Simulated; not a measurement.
## NaAu$_{2}$ (Fd-3m)

All numbers below come from an electronic-structure code, DFT PBE, scalar-relativistic, plane waves, PAW.

Plane waves to 420 eV, a k mesh through Γ of 8×8×8 on the computed 6-atom cell and Gaussian smearing (0.10 eV); no spin polarisation.

The structure is relaxed at this level of theory with its symmetry kept. Whether it is the stable form of this composition wasn't checked.

It takes space group Fd-3m (No. 227, cubic). The conventional cell has a = 7.940 Å, b = 7.940 Å, c = 7.940 Å, α = 90.00°, β = 90.00°, γ = 90.00°. Around Na (site symmetry -43m) lie 12 Au at 3.29 Å and 4 Na at 3.44 Å. Around Au (site symmetry -3m) lie 6 Au at 2.81 Å.

- Volume per atom: 20.86 Å³
- Formation energy from the elements' standard states (uncorrected): -0.374 eV/atom
- Kohn–Sham band gap: none (metal)
- Density of states at the Fermi level: 1.60 states/eV per cell
- Löwdin character within 0.5 eV of the Fermi level: Au 6s 35 %, Na 3s 23 %, Au 5d 21 %, unprojected 21 %
- Bulk modulus: 73 GPa
- Its pressure derivative: 5.5
- Bader charges (e): Na (2 in the cell) 0.81, Au (4 in the cell) -0.40

Spin-orbit coupling is left out, which matters for the bands of heavy elements.

Cost: 9 runs of about 2.9 core-minutes in all, on Arm Neoverse V2 (shared hosts).